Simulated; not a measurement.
# LuBi: pressure against volume

An exercise on one series of results from a longer session: the logs are not shown, and one member is left open.

Program: an electronic-structure code. Level of theory: DFT LDA, scalar-relativistic. These are calculated values, not measurements.

## The structure to begin with

The structure is cubic, space group Fm-3m (No. 225). Conventional cell: a = 6.204 Å, b = 6.204 Å, c = 6.204 Å, α = 90.00°, β = 90.00°, γ = 90.00°. Around Lu (site symmetry m-3m) lie 6 Bi at 3.10 Å. Bi (site symmetry m-3m) has 6 Lu at 3.10 Å as nearest neighbours.

As a file:

```
CELL_PARAMETERS angstrom
0.00000 3.10197 3.10197
3.10197 0.00000 3.10197
3.10197 3.10197 0.00000
ATOMIC_POSITIONS crystal
Lu 0.50000 0.50000 0.50000
Bi 0.00000 0.00000 0.00000
```

The cell is one relaxed in the Materials Project, used as it stands.

Atoms are numbered in the order of the input: Lu1, Bi2.

The first run:

The input, input.yaml:

```yaml
crystal:
  lattice:
    - [0.0, 3.0600433777, 3.0600433777]
    - [3.0600433777, 0.0, 3.0600433777]
    - [3.0600433777, 3.0600433777, 0.0]
  atoms:
    - { symbol: Lu, position: [0.5, 0.5, 0.5] }
    - { symbol: Bi, position: [0.0, 0.0, 0.0] }
kpoints:
  mp_grid: { grid: [9, 9, 9] }
scf:
  occupations: { method: fermi_dirac, width: 0.05 }
hamiltonian:
  xc: lda
  pseudopotentials: { kind: all_electron, lapw: { basis_error: 0.0005 } }
output:
  forces: true
  stress: true
  eigenvalues: true
```

The run is started by

```sh
$ dft run input.yaml --threads 1 --pin off --max-ram 2048MiB --backend cpu --events-out ev --progress --plain --runs-dir out
```

Steps of the session up to this table: Volume × 0.96, LAPW; Volume × 0.96, PAW; Volume × 0.96, crystal datasets; Volume × 0.98, LAPW; Volume × 0.98, PAW; Volume × 1.02, LAPW; Volume × 1.02, PAW; Volume × 1.04, LAPW; Volume × 1.04, PAW; Volume × 1.04, crystal datasets.

One of the session's tables, all rows but one given; the rest of the session is left out.

It belongs to the step «The equation of state». 

```
          method  volume (Å³/atom)  pressure (GPa)
            LAPW            28.654           -1.83
            LAPW            29.251           -2.97
            LAPW            29.848           -4.00
            LAPW            30.445               ?
            LAPW            31.042           -5.73
             PAW            28.654           -1.84
             PAW            29.251           -2.99
             PAW            29.848           -4.01
             PAW            30.445           -4.93
             PAW            31.042           -5.74
crystal datasets            28.654           -1.83
crystal datasets            29.848           -4.00
crystal datasets            31.042           -5.73
```

**Question.** Estimate the row for LAPW, 30.445.

As computed: pressure (GPa): -4.91. In the column «pressure (GPa)» it lies between PAW, 30.445 (-4.93) and PAW, 29.848 (-4.01).

Caveats from the session: Warnings in the runs' records: gradients without spin orbit, crystal datasets made.

Timing: 13 timed runs behind this (inputs of 2 atoms) took 5.1 to 32 s of wall time each (median 15 s), on one thread of Arm Neoverse V2. The hosts were shared, and the program was a development build.
